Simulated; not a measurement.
input.yaml

```yaml
crystal:
  lattice:
    - [5.5001, 0.0, 0.0]
    - [0.0, 5.5001, 0.0]
    - [0.0, 0.0, 5.5001]
  atoms:
    - { symbol: Nb, position: [0.0, 0.0, 0.0] }
    - { symbol: Cu, position: [0.5, 0.0, 0.0] }
    - { symbol: Cu, position: [0.0, 0.5, 0.0] }
    - { symbol: Cu, position: [0.0, 0.0, 0.5] }
    - { symbol: S, position: [0.2426, 0.2426, 0.2426] }
    - { symbol: S, position: [0.2426, 0.7574, 0.7574] }
    - { symbol: S, position: [0.7574, 0.7574, 0.2426] }
    - { symbol: S, position: [0.7574, 0.2426, 0.7574] }
basis:
  ecutwfc: 420
kpoints:
  mp_grid: { grid: [6, 6, 6] }
hamiltonian:
  xc: pbe
scf:
  occupations: { method: gaussian, width: 0.02 }
output:
  forces: true
  stress: true
  eigenvalues: true
relax:
  adjacent_minimum: "off"
  f_tol: 0.005
  max_steps: 80
  cell: { stress_tol: 0.05 }
```

Launched with
```bash
dft run input.yaml --threads 2 --pin off --max-ram 5120MiB --backend cpu --events-out ev --progress --plain --runs-dir out
```

Computed with an electronic-structure code, DFT PBE, scalar-relativistic, plane waves, PAW.

Part of what the program printed, abridged (final results; tables in files aren't shown):

```
SCF 4 converged in 9 iterations: F = -28041.014262 eV  dr2 = 1.88e-11
SCF converged after 9 iterations
Free energy (F): -28041.014262 eV
Harris-Foulkes:  -28041.014262 eV  (|F-HF|=7.28e-12)
Internal energy: -28041.014262 eV  (E = F + TS)
E sigma→0 (E₀):  -28041.014262 eV
Fermi energy:    7.670173 eV
--- Per-component energies (eV) ---
  E_band       = -1812.927117
  E_kinetic    = 1720.088534
  E_local      = -21100.007834  (includes V_loc(G=0)·N_el)
  E_nonlocal   = 1417.921780
  E_hartree    = 9280.122325
  E_xc         = -829.396506
  E_vxc        = -904.892397  (∫ρ·V_xc dr)
  E_paw        = -10475.906249  (= ΣΔE_a)
  E_vpaw       = -1506.282769  (= ΣTr[D̂ρ^β])
  E_aug_tail   = 0.000911  (compensation charges beyond the density's cutoff)
  E_ewald      = -8053.837222
  E_smearing   =  0.000000  (= −TS)
--- Forces (eV/Å), atoms counted from 1 ---
  atom   1  Nb     0.00000000     0.00000000     0.00000000
  atom   2  Cu     0.00000000     0.00000000     0.00000000
  atom   3  Cu     0.00000000     0.00000000     0.00000000
  atom   4  Cu     0.00000000     0.00000000     0.00000000
  atom   5  S      0.00303683     0.00303683     0.00303683
  atom   6  S      0.00303683    -0.00303683    -0.00303683
  atom   7  S     -0.00303683    -0.00303683     0.00303683
  atom   8  S     -0.00303683     0.00303683    -0.00303683
--- Stress (GPa, compression-positive) ---
        0.017292       0.000000       0.000000
        0.000000       0.017292       0.000000
        0.000000       0.000000       0.017292
  P = ⅓ Tr σ = 0.0173 GPa (0.173 kbar)
--- Band table (eV; the first three rows and the last of 20) ---
  k-point 0: bands = ["-105.0123", "-105.0122", "-105.0122", "-62.4824", "-62.4824", "-62.4824", "-62.3590", "-62.3590", "-62.3590", "-62.3590", "-62.3590", "-62.3590", "-48.1264", "-24.3303", "-24.3303", "-24.3303", "-6.5232", "-5.5068", "-5.5068", "-5.5068", "1.1581", "1.1581", "2.2466", "2.7946", "2.7946", "2.7946", "3.5013", "3.5013", "3.5013", "4.0994", "4.0994", "4.0994", "4.2035", "4.2035", "4.9697", "4.9697", "4.9697", "4.9877", "4.9877", "5.0323", "5.5297", "5.5297", "5.5297", "5.5882", "6.4714", "6.4714", "6.4714", "8.9301", "8.9301", "8.9855", "8.9986", "8.9986", "8.9986", "12.6328", "12.6328", "13.0167", "13.0167"]
  k-point 1: bands = ["-105.0123", "-105.0122", "-105.0122", "-62.4824", "-62.4824", "-62.4824", "-62.3590", "-62.3590", "-62.3590", "-62.3590", "-62.3590", "-62.3590", "-48.1264", "-24.3311", "-24.3303", "-24.3303", "-6.4696", "-5.5693", "-5.5067", "-5.5067", "1.2098", "1.2719", "2.3078", "2.6855", "2.8247", "2.8247", "3.3749", "3.4821", "3.4821", "3.8871", "4.0978", "4.0978", "4.2416", "4.3868", "4.8532", "4.9280", "4.9677", "4.9677", "5.0201", "5.0858", "5.4770", "5.4770", "5.5794", "5.5863", "6.2776", "6.4500", "6.4500", "8.7106", "9.0089", "9.0198", "9.1052", "9.1052", "9.5513", "12.4628", "12.7932", "12.7971", "13.0830"]
  k-point 2: bands = ["-105.0123", "-105.0123", "-105.0123", "-62.4825", "-62.4824", "-62.4824", "-62.3590", "-62.3590", "-62.3590", "-62.3590", "-62.3590", "-62.3590", "-48.1263", "-24.3328", "-24.3303", "-24.3303", "-6.3317", "-5.7248", "-5.5065", "-5.5065", "1.3284", "1.5726", "2.3607", "2.5426", "2.8910", "2.8910", "3.1249", "3.4406", "3.4406", "3.5280", "4.0946", "4.0946", "4.3030", "4.6265", "4.7641", "4.8237", "4.9546", "4.9546", "5.0174", "5.0966", "5.3790", "5.3790", "5.6088", "5.6447", "5.9557", "6.4184", "6.4184", "8.5533", "9.1178", "9.1869", "9.3002", "9.3002", "10.3652", "12.2186", "12.5075", "13.2566", "13.3449"]
  k-point 19: bands = ["-105.0123", "-105.0123", "-105.0123", "-62.4827", "-62.4823", "-62.4823", "-62.3591", "-62.3591", "-62.3591", "-62.3589", "-62.3589", "-62.3589", "-48.1260", "-24.3337", "-24.3337", "-24.3337", "-5.7958", "-5.7349", "-5.7349", "-5.7349", "1.7880", "1.7880", "1.7880", "2.5068", "2.9846", "2.9846", "3.2257", "3.2257", "3.2257", "3.6067", "3.6067", "3.6067", "4.7306", "4.7306", "4.7306", "4.9218", "4.9218", "4.9218", "5.0243", "5.0243", "5.0243", "5.2066", "5.2080", "5.2080", "6.8421", "6.8421", "6.8421", "8.9745", "8.9745", "9.7647", "9.7647", "9.7647", "11.0117", "11.0117", "11.0117", "13.0394", "13.8137"]
--- Relaxed structure (3 steps of the walk, 3 accepted, 1 SCFs on fresh bases) ---
  F+E_penalty+E_count = -28041.01426214 eV   max|allowed force component| = 3.037e-3 eV/Å   (the final SCF, on the basis selected at the relaxed cell)
  cell:  # Å, volume = 170.1030 Å³
    - [5.54077706, 0.0, 0.0]
    - [0.0, 5.54077706, 0.0]
    - [0.0, 0.0, 5.54077706]
  atoms:
    - { symbol: Nb, position: [0.0, 0.0, 0.0] }
    - { symbol: Cu, position: [0.49999999, 0.0, 0.0] }
    - { symbol: Cu, position: [0.0, 0.49999999, 0.0] }
    - { symbol: Cu, position: [0.0, 0.0, 0.49999999] }
    - { symbol: S, position: [0.24169763, 0.24169763, 0.24169763] }
    - { symbol: S, position: [0.24169763, 0.75830236, 0.75830236] }
    - { symbol: S, position: [0.75830236, 0.75830236, 0.24169763] }
    - { symbol: S, position: [0.75830236, 0.24169763, 0.75830236] }
```

The relaxation met its thresholds.

Time: 47 s on 2 threads of Arm Neoverse V1, on a shared host, peak memory 0.43 GiB.